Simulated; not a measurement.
The system is AlIr.

```
Ir Al
1.0
     2.99455    0.00000    0.00000
     0.00000    2.99455    0.00000
     0.00000    0.00000    2.99455
Ir Al
1 1
Direct
  0.50000 0.50000 0.50000
  0.00000 0.00000 0.00000
```

The cell comes from a database or a generator and needn't be the stable form of this composition.

* Program: an electronic-structure code
* Task: single point
* Functional: PBEsol
* Potentials or basis: all-electron LAPW, scalar-relativistic
* Cutoff: 247 eV (chosen from the basis error)
* Basis error allowed: 0.001 eV/atom
* k mesh: 9 × 9 × 9
* Occupations: fermi-dirac, width 0.05 eV
* Spin: no spin polarisation

On this cell: pressure -1.5 GPa; largest force zero by symmetry; band gap on the k mesh none (metal or under the smearing width).

The same run follows on a disturbed copy (atoms moved at random, drawn with an rms of 0.05 Å):

```xyz
2
Lattice="2.9946 0.0000 0.0000 0.0000 2.9946 0.0000 0.0000 0.0000 2.9946" Properties=species:S:1:pos:R:3 pbc="T T T"
Ir    1.5367    1.5079    1.4555
Al    0.0409   -0.0012    0.0014
```

Problem. What does the disturbed cell give?

Solution. The energy (extrapolated to zero smearing) moves by +3.6 meV/atom; pressure -1.3 GPa; largest force 0.322 eV/Å; band gap on the k mesh none (metal or under the smearing width).

Forces in eV/Å, atoms in the order of the input:
```
Ir   0.011 -0.085  0.311
Al  -0.011  0.085 -0.311
```

Stress tensor (GPa, compression positive):
```
-1.28  0.00  0.01
 0.00 -1.28 -0.10
 0.01 -0.10 -1.37
```

Run times: of two timed runs behind this (PBEsol single point; inputs of 2 atoms), the shorter needed 8.3 s of wall time and the longer 2.1 min, on one thread of Arm Neoverse V2. Launch command: `dft run input.yaml --threads 1 --pin off --max-ram 3072MiB --backend cpu --events-out ev --progress --plain --runs-dir out`. The hosts were shared, so the times are rough. The program was a development build.
